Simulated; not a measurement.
# Eu vacancy in EuIn2Au

Computed with a plane-wave PAW code (scalar-relativistic, PAW set soft_2): PBEsol, collinear spin, 420 eV cutoff, k-mesh 3×3×3.

The relaxed host crystal (no gap at this level of theory):

```
Eu In Au
1.0
     2.31670   -5.46773    0.00000
     2.31670    5.46773    0.00000
     0.00000    0.00000    7.44739
Eu In Au
2 4 2
Direct
  0.92126 0.07874 0.75000
  0.07874 0.92126 0.25000
  0.63408 0.36592 0.55025
  0.36592 0.63408 0.05025
  0.36592 0.63408 0.44975
  0.63408 0.36592 0.94975
  0.20816 0.79184 0.75000
  0.79184 0.20816 0.25000
```

Supercell of 24 atoms, rows of the matrix [[-1,-1,1],[-2,-1,0],[-1,-2,0]] times the cell vectors; Eu vacancy at (0.921, 0.079, 0.750) in fractions of the cell above. Atoms are relaxed at the host's cell, from a start shaken by 0.05 Å near the defect. The cell loses 1 of its 6 Eu, so this is a heavily defective crystal.

How does the lattice relax around the defect?

Distances from the empty Eu site (Å), by shell of the perfect crystal:

| shell | perfect crystal | relaxed, charge 0 |
| --- | --- | --- |
| 1 Au | 3.14 | 3.20 |
| 4 In | 3.28 | 3.12 (3.10 to 3.14) |
| 2 Au | 3.29 | 3.34 |
| 2 In | 3.47 | 3.39 |

```json
{"charge": "0", "moment of the cell (μB)": "35.27", "gap of the cell on the mesh (eV)": "0.00"}
```

At charge 0 the unpaired electrons sit on atoms with moments (μB): 5 Eu of 6.75.

Formation energy of the neutral defect: 2.50 eV, taking atoms from and to the elements' standard states (no corrections for gases), so it belongs to those chemical potentials alone.

Relaxed cell at charge 0:

```
EuIn2Au V_Eu charge 0
1.0
    -4.6334    0.0000    7.4474
    -6.9501    5.4677    0.0000
    -6.9501   -5.4677    0.0000
Eu In Au
5 12 6
Direct
  0.7464 0.5007 0.3362
  0.7505 0.1663 0.0018
  0.2425 0.8422 0.9959
  0.2544 0.5066 0.6603
  0.2485 0.1739 0.3287
  0.5512 0.1763 0.4565
  0.5518 0.8505 0.1109
  0.5508 0.5212 0.7862
  0.0338 0.6342 0.3654
  0.0569 0.2835 0.0157
  0.0396 0.9464 0.6769
  0.4401 0.4868 0.2190
  0.4631 0.1372 0.8683
  0.4573 0.8256 0.5561
  0.9458 0.0460 0.3262
  0.9461 0.7163 0.9813
  0.9451 0.3917 0.6520
  0.7485 0.5391 0.9634
  0.7485 0.2172 0.6223
  0.7485 0.8802 0.2854
  0.2398 0.1295 0.7088
  0.2571 0.7938 0.3730
  0.2485 0.4614 0.0411
```

Caveats: 4f shell without a U, which puts 4f levels too near the Fermi level; open f or d shells may hold a state above the lowest; small supercell, so energies and levels can be off by tenths of an eV; one random start near the defect, so other minima are possible.

Wall time of the runs, where recorded: PBEsol single point (24 atoms), 91 s; PBEsol cell relaxation (8 atoms), 2.4 min; PBEsol relaxation (23 atoms), 18 min. They ran on 8 threads of Arm Neoverse V1. Launch command: `dft run input.yaml --threads 8 --pin off --max-ram 14336MiB --backend cpu --events-out ev --progress --plain --runs-dir out`. The times give a sense of scale, and aren't a controlled comparison. The machines were shared, and the program was a development build.
